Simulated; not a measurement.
## Ta: the change of energy less free atoms and pressure with volume per atom

Results calculated with an electronic-structure code, not measured. Periodic Kohn-Sham DFT of a crystal at fixed atoms; pressure and stress are positive in compression; the energy is the free energy less that of spherical unpolarised free atoms; site moments are those in the method's own spheres, positive along +z.

Cell of the first row (space group Fm-3m, No. 225):
```
CELL_PARAMETERS angstrom
0.00000 2.06690 2.06690
2.06690 0.00000 2.06690
2.06690 2.06690 0.00000
ATOMIC_POSITIONS crystal
Ta 0.00000 0.00000 0.00000
```

Settings of every row: method all-electron LAPW; functional PBE; relativity scalar; k mesh 15x15x15; filling fermi-dirac; smearing width 0.08 eV; basis error target 0.5 meV/atom; nucleus gaussian.

Atom start moment: 0 on all atoms.

Limits: no spin-orbit coupling on heavy atoms.

```
row  volume per atom (Å³)  energy less free atoms (eV/atom)  pressure (GPa)
  1                17.661                           -9.4582           13.73
  2                 17.67                            -9.459          13.604
  3                18.036                           -9.4847           8.922
  4                18.412                           -9.5004           4.548
  5                  18.6                           -9.5045           2.512
  6                18.788                           -9.5063           0.569
  7                18.976                           -9.5059          -1.285
  8                19.164                                 ?               ?
  9                19.539                           -9.4922          -6.358
 10                19.915                           -9.4737          -9.369
```

Question: what energy less free atoms and pressure should row 8 give?

Worked fit of energy less free atoms. Take u = (V_r/V)^(2/3) − 1 with V_r = 18.6 Å³ an atom, which is twice the finite (Eulerian) strain; such expansions in the strain, on which the Birch-Murnaghan equation of state is built, carry the rest volume and the bulk modulus. The shown rows have u = 0.03514, 0.03479, 0.02074, 0.0068, 0, -0.00668, -0.01325, -0.0323, -0.04452. Least squares give energy less free atoms = −9.50453 + 0.4356 × u + 25.208 × u² − 2.9 × u³ eV/atom; a parabola predicts inner rows, each left out in turn, worse (root mean square 5.4e-05 against 3.1e-05 eV/atom). All shown rows lie on it to the printed digit. Its lowest point lies at u = -0.0086, or V = 18.84 Å³ an atom, and the curvature there gives the bulk modulus at fixed shape and fractions, B = (4/9)(1 + u)² E″(u)/V = 188 GPa. The withheld row has u = -0.01972, so the fit gives −9.50453 + 0.4356 × (-0.01972) + 25.208 × (-0.01972)² − 2.9 × (-0.01972)³ = -9.5033 eV/atom.

The calculation gave -9.5033 eV/atom. The fit meets it to the printed digit.

Worked fit of pressure. Take u = (V_r/V)^(2/3) − 1 with V_r = 18.6 Å³ an atom, which is twice the finite (Eulerian) strain; such expansions in the strain, on which the Birch-Murnaghan equation of state is built, carry the rest volume and the bulk modulus. The shown rows have u = 0.03514, 0.03479, 0.02074, 0.0068, 0, -0.00668, -0.01325, -0.0323, -0.04452. Least squares give pressure = 2.5107 + 295.266 × u + 661.64 × u² + 538 × u³ GPa; a parabola predicts inner rows, each left out in turn, worse (root mean square 0.0082 against 0.0038 GPa). The rows lie off it by 0.003, -0.002, -0.002, -0.001, 0.001, 0.001, 0.002, -0.004, 0.002. The pressure vanishes at u = -0.0087, or V = 18.84 Å³ an atom, and there the bulk modulus at fixed shape and fractions is B = −V dP/dV = (2/3)(1 + u) dP/du = 188 GPa. The withheld row has u = -0.01972, so the fit gives 2.5107 + 295.266 × (-0.01972) + 661.64 × (-0.01972)² + 538 × (-0.01972)³ = -3.059 GPa.

The calculation gave -3.055 GPa. The fit lies 0.004 GPa (0.017 % of the column's range) below it; its largest miss of a shown row is 0.004 GPa.

Run times: 10 timed runs behind this took 8.4 to 12 s of wall time each (median 8.8 s), on one thread of Intel Xeon 6975P-C (Granite Rapids). Launch command: `dft run input.yaml --threads 1 --pin off --max-ram 3072MiB --backend cpu --events-out ev --progress --plain --runs-dir out`. The hosts were shared with other jobs. The program was a development build.
